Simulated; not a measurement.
A relaxation computed with an electronic-structure code, from input to last step.

```yaml
crystal:
  lattice:
    - [3.935175, 0.0, 0.0]
    - [0.0, 3.935175, 0.0]
    - [0.0, 0.0, 3.935175]
  atoms:
    - { symbol: Ti, position: [0.0, 0.5, 0.5], spin: 0.14 }
    - { symbol: Ti, position: [0.5, 0.0, 0.5], spin: 0.14 }
    - { symbol: Ti, position: [0.5, 0.5, 0.0], spin: 0.14 }
    - { symbol: Ni, position: [0.0, 0.0, 0.0], spin: 0.1 }
basis:
  ecutwfc: 420
kpoints:
  mp_grid: { grid: [10, 10, 10] }
hamiltonian:
  xc: pbe
scf:
  occupations: { method: gaussian, width: 0.1 }
output:
  forces: true
  stress: true
  eigenvalues: true
  populations: true
  write_density: true
  write_potential: true
  elf: true
  volumetric_format: npy
magnetization:
  spin_polarized: true
relax:
  adjacent_minimum: "off"
  f_tol: 0.005
  max_steps: 80
  cell: { stress_tol: 0.05 }
```

```bash
dft run input.yaml --threads 1 --pin off --max-ram 2560MiB --backend cpu --events-out ev --progress --plain --runs-dir out
```

Theory: DFT PBE, scalar-relativistic, plane waves, PAW.

Of 4 frames 3 are shown, positions in Å and forces in eV/Å; the SCF threshold varies from step to step. Steps run on the plane waves of an earlier cell, with a Pulay correction in the pressure. The basis is chosen afresh for the last frame, the zero of the energies, and at times for earlier ones too; energy and pressure step there, also at an unchanged geometry.

```xyz
4
Lattice="3.9352 0.0000 0.0000 0.0000 3.9352 0.0000 0.0000 0.0000 3.9352" Properties=species:S:1:pos:R:3:forces:R:3 pbc="T T T" step=1 free_energy_over_end_meV_per_atom=0.11 pressure_GPa=0.55
Ti    0.0000    1.9676    1.9676    0.0000    0.0000    0.0000
Ti    1.9676    0.0000    1.9676    0.0000    0.0000    0.0000
Ti    1.9676    1.9676    0.0000    0.0000    0.0000    0.0000
Ni    0.0000    0.0000    0.0000    0.0000    0.0000    0.0000
4
Lattice="3.9432 0.0000 0.0000 0.0000 3.9432 0.0000 0.0000 0.0000 3.9432" Properties=species:S:1:pos:R:3:forces:R:3 pbc="T T T" step=2 free_energy_over_end_meV_per_atom=0.03 pressure_GPa=-0.23
Ti    0.0000    1.9716    1.9716    0.0000    0.0000    0.0000
Ti    1.9716    0.0000    1.9716    0.0000    0.0000    0.0000
Ti    1.9716    1.9716    0.0000    0.0000    0.0000    0.0000
Ni    0.0000    0.0000    0.0000    0.0000    0.0000    0.0000
4
Lattice="3.9408 0.0000 0.0000 0.0000 3.9408 0.0000 0.0000 0.0000 3.9408" Properties=species:S:1:pos:R:3:forces:R:3 pbc="T T T" step=4 free_energy_over_end_meV_per_atom=0.00 pressure_GPa=0.00
Ti    0.0000    1.9704    1.9704    0.0000    0.0000    0.0000
Ti    1.9704    0.0000    1.9704    0.0000    0.0000    0.0000
Ti    1.9704    1.9704    0.0000    0.0000    0.0000    0.0000
Ni    0.0000    0.0000    0.0000    0.0000    0.0000    0.0000
```

It took 97 s on 1 thread of Intel(R) Xeon(R) Platinum 8259CL CPU @ 2.50GHz (Skylake/Cascade Lake) (shared host), peak memory 0.55 GiB.